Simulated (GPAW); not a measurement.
## InAs: single point with PBEsol

InAs:

```
CELL_PARAMETERS angstrom
4.31140 0.00000 0.00000
-2.15570 3.73378 0.00000
0.00000 0.00000 7.08879
ATOMIC_POSITIONS crystal
In 0.33333 0.66667 0.00059
In 0.66667 0.33333 0.50059
As 0.33333 0.66667 0.37491
As 0.66667 0.33333 0.87491
```

Measurements of this composition are mostly on another form, of space group No. 216.

| Property | Result |
| --- | --- |
| Program | GPAW 26.7.0 |
| Task | single point |
| Functional | PBEsol |
| Potentials or basis | PAW data sets generated in the run's folder for this functional |
| Cutoff | 600 eV |
| Basis | pw |
| k mesh | 7 × 7 × 4 |
| Occupations | fermi-dirac, width 0.05 eV |
| Spin | no spin polarisation |

| Property | Result |
| --- | --- |
| Pressure | -0.8 GPa |
| Largest force | 0.003 eV/Å |
| Band gap on the k mesh | none (metal or under the smearing width) |

Forces in eV/Å, atoms in the order of the input:
```
In   0.000  0.000  0.003
In   0.000  0.000  0.003
As   0.000  0.000 -0.003
As   0.000  0.000 -0.003
```

Stress tensor (GPa, compression positive):
```
-0.81  0.00  0.00
 0.00 -0.81  0.00
 0.00  0.00 -0.90
```

Levels at points of the mesh, in eV from the Fermi level:
| k point | band 15 | band 16 | band 17 | band 18 | band 19 | band 20 | band 21 | band 22 |
| --- | --- | --- | --- | --- | --- | --- | --- | --- |
| (0.00, 0.00, 0.00) | -1.04 | -0.44 | -0.12 | -0.02 | -0.02 | 0.57 | 3.65 | 3.65 |
| (0.00, 0.00, 0.50) | -0.59 | -0.59 | -0.59 | -0.59 | 1.11 | 1.11 | 4.30 | 4.30 |

Run time: 61 s on 1 thread of Arm Neoverse V1, on a shared host, peak memory 0.24 GiB.

Caveat: this crystal is a semiconductor, whose small gap the functional closes, so the metal is an error of the method.
